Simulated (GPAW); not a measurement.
The system is Os.

```xyz
2
Lattice="2.7341 0.0000 0.0000 -1.3671 2.3678 0.0000 0.0000 0.0000 4.3197" Properties=species:S:1:pos:R:3 pbc="T T T"
Os    1.3671    0.7893    3.2398
Os    0.0000    1.5785    1.0799
```

```yaml
Program: GPAW 26.7.0
Task: relaxation of cell and atoms
Functional: SCAN
Potentials_or_basis: GPAW PAW data sets (gpaw-data 1.2.1)
Cutoff: 600 eV
Basis: pw
k_mesh: 8 × 8 × 5
Occupations: fermi-dirac, width 0.05 eV
Spin: no spin polarisation
```

At the start: pressure -14.9 GPa; volume 13.98 Å³/atom.

Where does the relaxation end?

Over 4 steps the energy falls by 25.4 meV/atom and the volume is 13.46 Å³/atom (-3.7 %); space group P6_3/mmc (No. 194, to 0.05 Å).

Step by step:
| step | energy change (eV) | largest force (eV/Å) | pressure (GPa) | volume (Å³) |
| --- | --- | --- | --- | --- |
| 1 | 0.0000 | 0.0000 | -14.92 | 27.96 |
| 2 | -0.0469 | 0.0000 | -4.25 | 27.20 |
| 3 | -0.0507 | 0.0000 | 0.21 | 26.91 |
| 4 | -0.0508 | 0.0000 | 0.01 | 26.92 |

Final structure:
```xyz
2
Lattice="2.7020 0.0000 0.0000 -1.3510 2.3400 0.0000 0.0000 0.0000 4.2573" Properties=species:S:1:pos:R:3 pbc="T T T"
Os    1.3510    0.7800    3.1930
Os    0.0000    1.5600    1.0643
```

Caveat: the real-space grid changes only in steps as the cell moves; the PAW data sets were made with another functional, which shifts forces and pressure a little.

Time and hardware: the SCAN cell relaxation behind this (2 atoms in its input) needed 4.5 min (wall time) on one thread of Arm Neoverse V1. The host was shared with other jobs.
